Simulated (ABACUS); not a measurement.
# Pb (Fm-3m) in ABACUS: further runs

The runs below take Pb through band structure, equation of state, with PBE.

Everything below comes from runs of ABACUS 3.10.1. Logs are shortened: lines on timing, memory, paths and dates and some standing lists are left out, and cuts for length are marked.

### Step 1. Starting point

The structure is cubic, space group Fm-3m (No. 225). The conventional cell has a = 4.950 Å, b = 4.950 Å, c = 4.950 Å, α = 90.00°, β = 90.00°, γ = 90.00°. Pb (site symmetry m-3m) has 12 Pb at 3.50 Å as nearest neighbours.

### Step 2. Band structure, PBE, spin-orbit coupling, no magnetisation

File INPUT:

```
INPUT_PARAMETERS
suffix              Pb
calculation         nscf
basis_type          lcao
pseudo_dir          ./
orbital_dir         ./
symmetry            -1
dft_functional      pbe
ecutwfc             100.0
pseudo_rcut         10
nspin               4
nbands              34
ks_solver           genelpa
smearing_method     fd
smearing_sigma      0.00367493
scf_thr             1e-07
scf_nmax            100
mixing_type         broyden
mixing_beta         0.4
noncolin            0
lspinorb            1
init_chg            file
out_band            1
```

File STRU:

```
ATOMIC_SPECIES
Pb 207.2000 Pb.upf

NUMERICAL_ORBITAL
Pb_confined-atom_8au_2s2p2d.orb

LATTICE_CONSTANT
1.8897261246

LATTICE_VECTORS
0.0000000000 2.4750200000 2.4750200000
2.4750200000 0.0000000000 2.4750200000
2.4750200000 2.4750200000 0.0000000000

ATOMIC_POSITIONS
Direct

Pb
0.0
1
0.0000000000 0.0000000000 0.0000000000 1 1 1
```

File KPT:

```
K_POINTS
12
Line
0.00000000 0.00000000 0.00000000 10 // G
0.50000000 0.00000000 0.50000000 10 // X
0.50000000 0.25000000 0.75000000 10 // W
0.37500000 0.37500000 0.75000000 10 // K
0.00000000 0.00000000 0.00000000 10 // G
0.50000000 0.50000000 0.50000000 10 // L
0.62500000 0.25000000 0.62500000 10 // U
0.50000000 0.25000000 0.75000000 10 // W
0.50000000 0.50000000 0.50000000 10 // L
0.37500000 0.37500000 0.75000000 1 // K
0.62500000 0.25000000 0.62500000 10 // U
0.50000000 0.00000000 0.50000000 1 // X
```

Potentials or basis: PseudoDojo NC FR 0.4 PBE standard, DZP LCAO (the cutoffs set its grid).

On the command line:

```
$ OMP_NUM_THREADS=1 mpirun -np 4 abacus > log
```

running log:

```text
ABACUS v3.10.1

               Atomic-orbital Based Ab-initio Computation at UStc

 ------------------------------------------------------------------------------------

 READING GENERAL INFORMATION
                           global_out_dir = OUT.Pb/
                           global_in_card = INPUT
                               pseudo_dir = ./
                              orbital_dir = ./
                                    DSIZE = 4
                                    GSIZE = 1

 READING UNITCELL INFORMATION
                                    ntype = 1
                  lattice constant (Bohr) = 1.88973
              lattice constant (Angstrom) = 1

 READING ATOM TYPE 1
                               atom label = Pb
                      L=0, number of zeta = 2
                      L=1, number of zeta = 2
                      L=2, number of zeta = 2
             number of atom for this type = 1
               magnetization of element 1 = [ 0, 0, 0 ]

                        TOTAL ATOM NUMBER = 1
DIRECT COORDINATES
    atom                   x                   y                   z     mag                  vx                  vy                  vz
taud_Pb1            0.0000000000        0.0000000000        0.0000000000  0.0000        0.0000000000        0.0000000000        0.0000000000

                          Volume (Bohr^3) = 204.627
                             Volume (A^3) = 30.3225

 Lattice vectors: (Cartesian coordinate: in unit of a_0)
                   +0            +2.47502            +2.47502
             +2.47502                  +0            +2.47502
             +2.47502            +2.47502                  +0
 Reciprocal vectors: (Cartesian coordinate: in unit of 2 pi/a_0)
            -0.202019           +0.202019           +0.202019
            +0.202019           -0.202019           +0.202019
            +0.202019           +0.202019           -0.202019
 The esolver type has been set to : ksdft_lcao

                PAO radial cut off (Bohr) = 10

 Read in pseudopotential file is Pb.upf
                     pseudopotential type = NC
          exchange-correlation functional = PBE
                 nonlocal core correction = 1
                        valence electrons = 14
                                     lmax = 2
                           number of zeta = 5
                     number of projectors = 10
                           L of projector = 0
                           L of projector = 0
[... 6 lines left out ...]
                           L of projector = 2
                           L of projector = 2
     initial pseudo atomic orbital number = 18

 SETUP THE ELECTRONS NUMBER
            electron number of element Pb = 14
      total electron number of element Pb = 14
            AUTOSET number of electrons:  = 14
                           occupied bands = 14
                                   NLOCAL = 36
                                   NBANDS = 34
                                   NBANDS = 34
                                   NLOCAL = 36

%%%%%%%%%%%%%%%%%%%%%%%%%%%%%%%%%%%%%%%%%%%%%%%%%%%%%%%%%%%%%%%%%%%%%%%%%%%%%%%%%%%%%%%%%%%%%%%%%%%%%%%%%%
 Warning: the number of valence electrons in pseudopotential > 4 for Pb: [Xe] 4f14 5d10 6s2 6p2
 Pseudopotentials with additional electrons can yield (more) accurate outcomes, but may be less efficient.
 If you're confident that your chosen pseudopotential is appropriate, you can safely ignore this warning.
%%%%%%%%%%%%%%%%%%%%%%%%%%%%%%%%%%%%%%%%%%%%%%%%%%%%%%%%%%%%%%%%%%%%%%%%%%%%%%%%%%%%%%%%%%%%%%%%%%%%%%%%%%

 SETUP THE PLANE WAVE BASIS
 energy cutoff for charge/potential (unit:Ry) = 400
            fft grid for charge/potential = [ 45, 45, 45 ]
                        fft grid division = [ 3, 3, 3 ]
        big fft grid for charge/potential = [ 15, 15, 15 ]
                                     nbxx = 900
                                     nrxx = 24300

 SETUP PLANE WAVES FOR CHARGE/POTENTIAL
                    number of plane waves = 27581
                         number of sticks = 1201

 PARALLEL PW FOR CHARGE/POTENTIAL
     PROC   COLUMNS(POT)             PW
        1            300           6895
        2            300           6895
        3            300           6895
        4            301           6896
 --------------- sum -------------------
        4           1201          27581
                            number of |g| = 295
                                  max |g| = 36.0774
                                  min |g| = 0.122435

----------- Double Check Mixing Parameters Begin ------------
mixing_type: broyden
mixing_beta: 0.4
mixing_gg0: 1
mixing_gg0_min: 0.1
mixing_beta_mag: 1.6
mixing_gg0_mag: 0
mixing_ndim: 8
----------- Double Check Mixing Parameters End ------------

 SETUP K-POINTS
                                    nspin = 4
                                   nkstot = 102
K-POINTS DIRECT COORDINATES
 KPOINTS    DIRECT_X    DIRECT_Y    DIRECT_Z  WEIGHT
       1  0.00000000  0.00000000  0.00000000  1.0000
       2  0.05000000  0.00000000  0.05000000  1.0000
       3  0.10000000  0.00000000  0.10000000  1.0000
       4  0.15000000  0.00000000  0.15000000  1.0000
       5  0.20000000  0.00000000  0.20000000  1.0000
       6  0.25000000  0.00000000  0.25000000  1.0000
[... 22 lines left out ...]
      29  0.40000000  0.35000000  0.75000000  1.0000
      30  0.38750000  0.36250000  0.75000000  1.0000
[... 72 further k points ...]

           k-point number in this process = 102
       minimum distributed K point number = 102

[... K-POINTS CARTESIAN COORDINATES: 102 rows ...]

[... K-POINTS DIRECT COORDINATES: 102 rows ...]

 SETUP PLANE WAVES FOR WAVE FUNCTIONS
     energy cutoff for wavefunc (unit:Ry) = 100
              fft grid for wave functions = [ 45, 45, 45 ]
                    number of plane waves = 4285
                         number of sticks = 349

 PARALLEL PW FOR WAVE FUNCTIONS
     PROC   COLUMNS(POT)             PW
        1             88           1073
        2             87           1070
        3             87           1072
        4             87           1070
 --------------- sum -------------------
        4            349           4285

 SET NONLOCAL PSEUDOPOTENTIAL PROJECTORS
 max number of nonlocal projetors among all species is 10

 -------------------------------------------
 NONSELF-CONSISTENT
 -------------------------------------------

 SETUP SEARCHING RADIUS FOR PROGRAM TO SEARCH ADJACENT ATOMS
                  longest orb rcut (Bohr) = 8
   longest nonlocal projector rcut (Bohr) = 2.46
                     search radius (Bohr) = 20.9
              searching radius is (Bohr)) = 20.9
         searching radius unit is (Bohr)) = 1.89
                         PeriodicBoundary = 1
                        Radius(unit:lat0) = 11.1
                                   glayer = [ 5, 5, 5 ]
                             glayer_minus = [ 4, 4, 4 ]

Find the coordinate range of the input atom(unit:lat0).
                                  min_tau = [ -19.8, -19.8, -19.8 ]
                                  max_tau = [ 19.8, 19.8, 19.8 ]
                                BoxNumber = [ 9, 9, 9 ]

 SETUP EXTENDED REAL SPACE GRID FOR GRID INTEGRATION
                          real space grid = [ 45, 45, 45 ]
                 big cell numbers in grid = [ 15, 15, 15 ]
             meshcell numbers in big cell = [ 3, 3, 3 ]
                        extended fft grid = [ 23, 23, 23 ]
                dimension of extened grid = [ 62, 62, 62 ]
                            UnitCellTotal = 125
              Atom number in sub-FFT-grid = 1
    Local orbitals number in sub-FFT-grid = 36
                                ParaV.nnr = 27540
                                 init_chg = file
 try to read charge from file
 Read in the charge density: OUT.Pb//Pb-CHARGE-DENSITY.restart

 LCAO ALGORITHM --------------- ION=   1  ELEC=   1--------------------------------
[... levels at 102 k points of this process ...]

total magnetism (Bohr mag/cell)	2.44069e-13	8.57189e-14	8.73954e-13
       absolute magnetism (Bohr mag/cell) = 9.91747e-13

 Density error is 0.00000000000
----------------------------------------------------------
     Energy           Rydberg                 eV
----------------------------------------------------------
 E_KohnSham     -140.4593542725      -1911.0475555068
 E_KS(sigma->0) -140.4589116343      -1911.0415331052
 E_Harris       -140.4593542725      -1911.0475555068
 E_band         -2.1734200114        -29.5708963022
 E_one_elec     -29.7937638554       -405.3649532997
 E_Hartree      25.1565881710        342.2729413648
 E_xc           -39.7541732767       -540.8832758419
 E_Ewald        -96.0671200351       -1307.0602229268
 E_entropy(-TS) -0.0008852764        -0.0120448031
 E_descf        0.0000000000         0.0000000000
 E_exx          0.0000000000         0.0000000000
 E_Fermi        0.7727922782         10.5143783533
----------------------------------------------------------

 charge density convergence is achieved
 final etot is -1911.0475555 eV
 EFERMI = 10.514378353 eV

 STATE ENERGY(eV) AND OCCUPATIONS    NSPIN == 4
 1/102 kpoint (Cartesian) = 0.0000 0.0000 0.0000 (882 pws)
       1       -7.03271     0.00980392
       2       -7.03271     0.00980392
       3       -7.03271     0.00980392
       4       -7.03271     0.00980392
       5       -4.55195     0.00980392
       6       -4.55195     0.00980392
[... 26 lines left out ...]
      33        51.4280        0.00000
      34        51.4280        0.00000

 2/102 kpoint (Cartesian) = 0.0000 0.020202 0.0000 (885 pws)
       1       -7.03183     0.00980392
       2       -7.03183     0.00980392
       3       -7.03012     0.00980392
       4       -7.03012     0.00980392
       5       -4.54834     0.00980392
       6       -4.54834     0.00980392
[... 26 lines left out ...]
      33        50.8835        0.00000
      34        50.8835        0.00000

 3/102 kpoint (Cartesian) = 0.0000 0.040404 0.0000 (876 pws)
       1       -7.02939     0.00980392
       2       -7.02939     0.00980392
       3       -7.02269     0.00980392
       4       -7.02269     0.00980392
       5       -4.53936     0.00980392
       6       -4.53936     0.00980392
[... 26 lines left out ...]
      33        49.3625        0.00000
      34        49.3625        0.00000

 4/102 kpoint (Cartesian) = 0.0000 0.060606 0.0000 (875 pws)
       1       -7.02587     0.00980392
       2       -7.02587     0.00980392
       3       -7.01168     0.00980392
       4       -7.01168     0.00980392
       5       -4.52983     0.00980392
       6       -4.52983     0.00980392
[... 26 lines left out ...]
      33        47.1839        0.00000
      34        47.1839        0.00000

 5/102 kpoint (Cartesian) = 0.0000 0.080807 0.0000 (882 pws)
       1       -7.02195     0.00980392
       2       -7.02195     0.00980392
       3       -6.99910     0.00980392
       4       -6.99910     0.00980392
       5       -4.52390     0.00980392
       6       -4.52390     0.00980392
[... 26 lines left out ...]
      33        44.8530        0.00000
      34        44.8530        0.00000

 6/102 kpoint (Cartesian) = 0.0000 0.10101 0.0000 (886 pws)
       1       -7.01831     0.00980392
       2       -7.01831     0.00980392
       3       -6.98707     0.00980392
       4       -6.98707     0.00980392
       5       -4.52171     0.00980392
       6       -4.52171     0.00980392
[... 26 lines left out ...]
      33        42.9985        0.00000
      34        42.9985        0.00000

[... levels at 96 further k points ...]

 --------------------------------------------
 !FINAL_ETOT_IS -1911.047555506807 eV
 --------------------------------------------

 Output bands in file: OUT.Pb/BANDS_1.dat
```

Run time: 1.7 s. Hardware: 4 MPI ranks of Intel Xeon Platinum 8259CL at 2.50GHz (Skylake/Cascade Lake), shared host; peak memory 0.4 GiB.

Levels at the corners of the path, in eV from the Fermi level:
| point | band 11 | band 12 | band 13 | band 14 | band 15 | band 16 | band 17 | band 18 |
| --- | --- | --- | --- | --- | --- | --- | --- | --- |
| Γ | -11.73 | -11.73 | 5.36 | 5.36 | 8.79 | 8.79 | 8.79 | 8.79 |
| X | -6.68 | -6.68 | -3.42 | -3.42 | 1.53 | 1.53 | 2.75 | 2.75 |
| W | -6.56 | -6.56 | -2.07 | -2.07 | -0.93 | -0.93 | 0.41 | 0.41 |
| K | -6.75 | -6.75 | -2.57 | -2.57 | -1.13 | -1.13 | 3.14 | 3.14 |
| Γ | -11.73 | -11.73 | 5.36 | 5.36 | 8.79 | 8.79 | 8.79 | 8.79 |
| L | -8.10 | -8.10 | -4.31 | -4.31 | 4.80 | 4.80 | 6.84 | 6.84 |
| U | -6.75 | -6.75 | -2.57 | -2.57 | -1.13 | -1.13 | 3.14 | 3.14 |
| W | -6.56 | -6.56 | -2.07 | -2.07 | -0.93 | -0.93 | 0.41 | 0.41 |
| L | -8.10 | -8.10 | -4.31 | -4.31 | 4.80 | 4.80 | 6.84 | 6.84 |
| K | -6.75 | -6.75 | -2.57 | -2.57 | -1.13 | -1.13 | 3.14 | 3.14 |
| U | -6.75 | -6.75 | -2.57 | -2.57 | -1.13 | -1.13 | 3.14 | 3.14 |
| X | -6.68 | -6.68 | -3.42 | -3.42 | 1.53 | 1.53 | 2.75 | 2.75 |

Caveat: the atomic orbitals were generated for these runs and aren't a published set; the density is read from an earlier self-consistent run, whose mesh may be coarse; the basis of atomic orbitals isn't converged, which shifts pressures, moduli and gaps.

### Step 3. Equation of state, PBE, spin-orbit coupling, no magnetisation, 28.50 Å³/atom (volume scaled by 0.94)

File INPUT:

```
INPUT_PARAMETERS
suffix              Pb
calculation         scf
basis_type          lcao
pseudo_dir          ./
orbital_dir         ./
symmetry            0
dft_functional      pbe
ecutwfc             100
pseudo_rcut         10
nspin               4
nbands              22
ks_solver           genelpa
smearing_method     fd
smearing_sigma      0.00367493
scf_thr             1e-07
scf_nmax            100
mixing_type         broyden
mixing_beta         0.4
cal_force           1
cal_stress          1
noncolin            0
lspinorb            1
out_mul             1
```

File STRU:

```
ATOMIC_SPECIES
Pb 207.2000 Pb.upf

NUMERICAL_ORBITAL
Pb_confined-atom_8au_2s2p2d.orb

LATTICE_CONSTANT
1.8897261246

LATTICE_VECTORS
0.0000000000 2.4244952108 2.4244952108
2.4244952108 0.0000000000 2.4244952108
2.4244952108 2.4244952108 0.0000000000

ATOMIC_POSITIONS
Direct

Pb
0.0
1
0.0000000000 0.0000000000 0.0000000000 1 1 1
```

File KPT:

```
K_POINTS
0
Gamma
6 6 6 0 0 0
```

Potentials or basis: PseudoDojo NC FR 0.4 PBE standard, DZP LCAO (the cutoffs set its grid).

On the command line:

```
$ OMP_NUM_THREADS=1 mpirun -np 4 abacus > log
```

Wall time 18 s (4 MPI ranks of Intel Xeon Platinum 8259CL at 2.50GHz (Skylake/Cascade Lake), shared host); peak memory 0.44 GiB.

The run converged. Its results:

| Item | Value |
| --- | --- |
| Free energy | -1910.8029 eV |
| Pressure | 8.5 GPa |
| Band gap on the k mesh | none (metal or under the smearing width) |

Caveat: the k mesh is coarse (spacing up to 0.37 Å⁻¹), so the values aren't converged; the atomic orbitals were generated for these runs and aren't a published set; the basis of atomic orbitals isn't converged, which shifts pressures, moduli and gaps.

### Step 4. Equation of state, PBE, spin-orbit coupling, no magnetisation, 29.72 Å³/atom (volume scaled by 0.98)

INPUT is that of step 3.

File STRU:

```
ATOMIC_SPECIES
Pb 207.2000 Pb.upf

NUMERICAL_ORBITAL
Pb_confined-atom_8au_2s2p2d.orb

LATTICE_CONSTANT
1.8897261246

LATTICE_VECTORS
0.0000000000 2.4584086270 2.4584086270
2.4584086270 0.0000000000 2.4584086270
2.4584086270 2.4584086270 0.0000000000

ATOMIC_POSITIONS
Direct

Pb
0.0
1
0.0000000000 0.0000000000 0.0000000000 1 1 1
```

KPT is that of step 3.

On the command line:

```
$ OMP_NUM_THREADS=1 mpirun -np 4 abacus > log
```

Wall time 18 s (4 MPI ranks of Intel Xeon Platinum 8259CL at 2.50GHz (Skylake/Cascade Lake), shared host); peak memory 0.48 GiB.

The run converged. Its results:

```
Free energy            : -1910.8571 eV
Pressure               : 5.9 GPa
Band gap on the k mesh : none (metal or under the smearing width)
```

Caveat: the k mesh is coarse (spacing up to 0.37 Å⁻¹), so the values aren't converged; the atomic orbitals were generated for these runs and aren't a published set; the basis of atomic orbitals isn't converged, which shifts pressures, moduli and gaps.

### Step 5. Equation of state, PBE, spin-orbit coupling, no magnetisation, 30.93 Å³/atom (volume scaled by 1.02)

INPUT is that of step 4.

File STRU:

```
ATOMIC_SPECIES
Pb 207.2000 Pb.upf

NUMERICAL_ORBITAL
Pb_confined-atom_8au_2s2p2d.orb

LATTICE_CONSTANT
1.8897261246

LATTICE_VECTORS
0.0000000000 2.4914113386 2.4914113386
2.4914113386 0.0000000000 2.4914113386
2.4914113386 2.4914113386 0.0000000000

ATOMIC_POSITIONS
Direct

Pb
0.0
1
0.0000000000 0.0000000000 0.0000000000 1 1 1
```

KPT is that of step 4.

On the command line:

```
$ OMP_NUM_THREADS=1 mpirun -np 4 abacus > log
```

Run time: 18 s. Hardware: 4 MPI ranks of Intel Xeon Platinum 8259CL at 2.50GHz (Skylake/Cascade Lake), shared host; peak memory 0.48 GiB.

Results (log left out):

| Quantity | Value |
| --- | --- |
| Free energy | -1910.8936 eV |
| Pressure | 3.8 GPa |
| Band gap on the k mesh | none (metal or under the smearing width) |

Caveat: the k mesh is coarse (spacing up to 0.36 Å⁻¹), so the values aren't converged; the atomic orbitals were generated for these runs and aren't a published set; the basis of atomic orbitals isn't converged, which shifts pressures, moduli and gaps.

### Step 6. Equation of state, PBE, spin-orbit coupling, no magnetisation, 32.14 Å³/atom (volume scaled by 1.06)

INPUT is that of step 5.

File STRU:

```
ATOMIC_SPECIES
Pb 207.2000 Pb.upf

NUMERICAL_ORBITAL
Pb_confined-atom_8au_2s2p2d.orb

LATTICE_CONSTANT
1.8897261246

LATTICE_VECTORS
0.0000000000 2.5235621278 2.5235621278
2.5235621278 0.0000000000 2.5235621278
2.5235621278 2.5235621278 0.0000000000

ATOMIC_POSITIONS
Direct

Pb
0.0
1
0.0000000000 0.0000000000 0.0000000000 1 1 1
```

KPT is that of step 5.

Potentials or basis: PseudoDojo NC FR 0.4 PBE standard, DZP LCAO (the cutoffs set its grid).

On the command line:

```
$ OMP_NUM_THREADS=1 mpirun -np 4 abacus > log
```

It took 15 s on 4 MPI ranks of Intel Xeon Platinum 8259CL at 2.50GHz (Skylake/Cascade Lake), shared host; peak memory 0.48 GiB.

The run converged. Its results:

| Quantity | Value |
| --- | --- |
| Free energy | -1910.9162 eV |
| Pressure | 2.2 GPa |
| Band gap on the k mesh | none (metal or under the smearing width) |

Caveat: the atomic orbitals were generated for these runs and aren't a published set; the basis of atomic orbitals isn't converged, which shifts pressures, moduli and gaps.

### Step 7. Equation of state, PBE, spin-orbit coupling, no magnetisation

This step only gathers the single runs of the series.

What came out:

```yaml
Equilibrium_volume: "34.35 Å³/atom (rough: see the caveat)"
Bulk_modulus: 28 GPa (rough)
```

Energy against volume, from the lowest point:
| volume (Å³/atom) | energy (meV/atom) |
| --- | --- |
| 28.503 | 113.29 |
| 29.716 | 59.15 |
| 30.929 | 22.58 |
| 32.142 | 0.00 |

Caveat: the k mesh is coarse (spacing up to 0.37 Å⁻¹), so the values aren't converged; the atomic orbitals were generated for these runs and aren't a published set; the minimum lies near or beyond the end of the volumes run; the basis of atomic orbitals isn't converged, which shifts pressures, moduli and gaps.
